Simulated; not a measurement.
## ZrS (Fm-3m)

These are results of DFT PBE, scalar-relativistic, plane waves, PAW, not measurements.

Cutoff 420 eV; k points 14×14×14 on the computed 2-atom cell (Γ-centred); Gaussian smearing, width 0.10 eV; no spin polarisation.

The structure is relaxed at this level of theory with its symmetry kept. Whether it is the stable form of this composition wasn't checked.

```yaml
crystal:
  lattice:
    - [0.00000, 2.61426, 2.61426]
    - [2.61426, 0.00000, 2.61426]
    - [2.61426, 2.61426, 0.00000]
  atoms:
    - { symbol: Zr, position: [0.00000, 0.00000, 0.00000] }
    - { symbol: S, position: [0.50000, 0.50000, 0.50000] }
```

| Quantity | Value |
| --- | --- |
| Space group | Fm-3m (No. 225) |
| Volume per atom | 17.87 Å³ |
| Formation energy from the elements' standard states (uncorrected) | -1.393 eV/atom |
| Kohn–Sham band gap | none (metal) |
| Density of states at the Fermi level | 1.28 states/eV per cell |
| Löwdin character within 0.5 eV of the Fermi level | Zr 4d 83 %, S 3p 8 %, unprojected 7 % |
| Bader charges (e) | Zr (1 in the cell) 1.59, S (1 in the cell) -1.59 |

Cost: 3 timed runs behind this (inputs of 2 to 32 atoms) took 11 to 25 s of wall time each, on 1 to 10 threads of Arm Neoverse V1 or Intel Xeon Platinum 8259CL (Skylake/Cascade Lake), where recorded. Of these: PBE single point, 19 s on one thread. Some hosts were shared, and the program was a development build.
